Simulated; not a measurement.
Ta2O5:

```
CELL_PARAMETERS angstrom
3.40078 0.00000 0.00000
-0.00806 3.86025 0.00000
-0.69986 -0.10829 8.18171
ATOMIC_POSITIONS crystal
Ta 0.51129 0.99623 0.53826
Ta 0.90726 0.00856 0.98015
O 0.58029 0.00034 0.77399
O 0.98289 0.98619 0.43012
O 0.47247 0.00858 0.10143
O 0.49368 0.49348 0.54791
O 0.99212 0.50661 0.95813
```

The cell comes from a database or a generator and needn't be the stable form of this composition.

```yaml
Program: an electronic-structure code
Task: relaxation of cell and atoms
Functional: r2SCAN
Dispersion: D3(BJ)
Potentials_or_basis: built-in PAW
Cutoff: "500 eV (not typed: the program's choice for these potentials)"
k_mesh: 8 × 7 × 4
Occupations: fermi-dirac, width 0.05 eV
Spin: no spin polarisation
```

At the start: volume 15.34 Å³/atom.

Problem. How do energy, volume and symmetry change on relaxing?

Solution. It ends after 15 steps and the volume is 13.75 Å³/atom (-10.4 %); space group C2/m (No. 12, to 0.05 Å).

Step by step:
```csv
step,energy change (eV),largest force (eV/Å),volume (Å³)
1,0.0000,0.4812,107.41
2,-0.1239,0.2353,99.81
3,-0.1654,0.4421,96.05
4,-0.3417,0.8643,93.46
5,-0.6491,1.2095,91.91
6,-0.6919,2.1312,88.73
7,-0.9049,1.2416,94.32
8,-1.1824,0.5947,95.11
9,-1.2589,0.1303,95.81
10,-1.2728,0.1112,95.99
11,-1.2768,0.0246,96.16
12,-1.2773,0.0041,96.20
13,-1.2780,0.0036,96.20
14,-1.2782,0.0079,96.26
15,-1.2782,0.0079,96.26
```

Final structure:
```cif
data_structure
_symmetry_space_group_name_H-M 'P 1'
_symmetry_Int_Tables_number 1
_cell_length_a 3.8297
_cell_length_b 3.8719
_cell_length_c 6.7671
_cell_angle_alpha 90.333
_cell_angle_beta 106.405
_cell_angle_gamma 90.000
_cell_volume 96.26
loop_
_atom_site_label
_atom_site_type_symbol
_atom_site_fract_x
_atom_site_fract_y
_atom_site_fract_z
_atom_site_occupancy
Ta1 Ta 0.55970 0.97187 0.46963 1
Ta2 Ta 0.85178 0.02813 0.05322 1
O1 O 0.70577 0.00000 0.76143 1
O2 O 0.02044 0.99839 0.39117 1
O3 O 0.39098 0.00161 0.13169 1
O4 O 0.55604 0.49191 0.46294 1
O5 O 0.85528 0.50809 0.05991 1
```

Caveat: the plane-wave basis is chosen anew once the cell has moved, so the energies of steps on either side of that aren't comparable; the PAW data sets come from PBE, with cores solved anew for the run's functional, which leaves a small shift of forces and pressure; the dispersion damping was fitted for another functional or another form of the correction.

The r2SCAN+D3(BJ) cell relaxation behind this (7 atoms in its input) took 6.5 min of wall time on 4 threads of Arm Neoverse V2, with a peak memory of 0.95 GiB. Command: `dft run input.yaml --threads 4 --pin off --max-ram 11264MiB --backend cpu --events-out ev --progress --plain --runs-dir out`. The host was shared, so the time is rough. The program was a development build.
